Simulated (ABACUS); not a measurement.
Crystal: LaH3.

```
La H
1.0
     0.00000    2.78648    2.78648
     2.78648    0.00000    2.78648
     2.78648    2.78648    0.00000
La H
1 3
Direct
  0.00000 0.00000 0.00000
  0.25000 0.25000 0.25000
  0.75000 0.75000 0.75000
  0.50000 0.50000 0.50000
```

The cell comes from a database or a generator and needn't be the stable form of this composition.

| Item | Value |
| --- | --- |
| Program | ABACUS 3.10.1 |
| Task | single point |
| Functional | PBE |
| Potentials or basis | PseudoDojo NC SR 0.4.1 PBE standard |
| Cutoff | 1510 eV |
| Density cutoff | 6041 eV |
| Basis | plane waves |
| k mesh | 8 × 8 × 8 |
| Occupations | fermi-dirac, width 0.05 eV |
| Spin | no spin polarisation |

On this cell: pressure -0.3 GPa; largest force zero by symmetry; band gap on the k mesh none (metal or under the smearing width).

The same run follows on a disturbed copy (atoms moved at random, drawn with an rms of 0.05 Å):

```
La H
1.0
     0.00000    2.78648    2.78648
     2.78648    0.00000    2.78648
     2.78648    2.78648    0.00000
La H
1 3
Direct
  0.99539 0.00270 0.00574
  0.23309 0.26293 0.24473
  0.73854 0.76496 0.75413
  0.50580 0.50244 0.50080
```

Question: What does the disturbed cell give?

Answer: The energy (extrapolated to zero smearing) moves by +2.5 meV/atom; pressure -0.2 GPa; largest force 0.200 eV/Å; band gap on the k mesh none (metal or under the smearing width).

Forces on the atoms (eV/Å):
```
La   0.059 -0.179 -0.009
H    0.001  0.195  0.044
H   -0.095  0.065 -0.019
H    0.035 -0.081 -0.015
```

Stress tensor (GPa, compression positive):
```
-0.23  0.09  0.21
 0.09 -0.27  0.15
 0.21  0.15 -0.21
```

Timing: of two timed runs behind this (PBE single point; inputs of 4 atoms), the shorter took 5 s of wall time and the longer 52 s, on 4 MPI ranks of AMD EPYC 9R45 (Zen 5). Launch command: `OMP_NUM_THREADS=1 mpirun -np 4 abacus > log`. The hosts were shared with other jobs.
